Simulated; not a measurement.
Formation energy of SnSb

Method: PBE, scalar-relativistic; no spin polarisation; PAW, 420 eV, Γ-centred 10×10×10 mesh, 0.05 eV Gaussian smearing; PAW files: the program's generated set soft_2.

The chain of runs began from a cell as deposited in COD, expanded in volume.

The structure is trigonal, space group R-3m (No. 166). The conventional cell has a = 4.375 Å, b = 4.375 Å, c = 10.743 Å, α = 90.00°, β = 90.00°, γ = 120.00°. Sn (site symmetry -3m) has 6 Sb at 3.10 Å as nearest neighbours. Sb (site symmetry -3m) has 6 Sn at 3.10 Å as nearest neighbours. (Neighbours are counted to 15 % beyond the shortest distance.)

The elements were computed in their standard states with the same datasets, cutoff and functional. Tin is taken as white (β) tin. Total energies depend on the potentials used, so only differences within one code and one set of settings carry meaning.

Energy of the relaxed cell (2 atoms, smearing extrapolated to zero): -12508.681 eV. Elements, in eV/atom: Sn -6024.173, Sb -6484.489.

Question: What is the formation energy?

Answer: [-12508.681 − (1 × -6024.173 + 1 × -6484.489)] / 2 = -0.01 eV/atom, or -1 kJ per mole of atoms.

The value is for 0 K, without zero-point energy. A negative value shows stability against the elements alone, not against other compounds or structures.

The calculation's cell holds 29 valence electrons, an odd number. Without magnetic order each band takes two, so one stays part-filled and the crystal must be a metal.

No spin–orbit coupling, a notable omission for heavy elements. Spin polarisation wasn't tried.

A run of the PBE single point behind this (2 atoms in its input) took 8 s of wall time on 4 threads of Arm Neoverse V2, with a peak memory of 0.56 GiB. Command: `dft run input.yaml --threads 4 --pin off --max-ram 7168MiB --backend cpu --events-out ev --progress --plain --runs-dir out`. The host was shared with other jobs. The program was a development build.
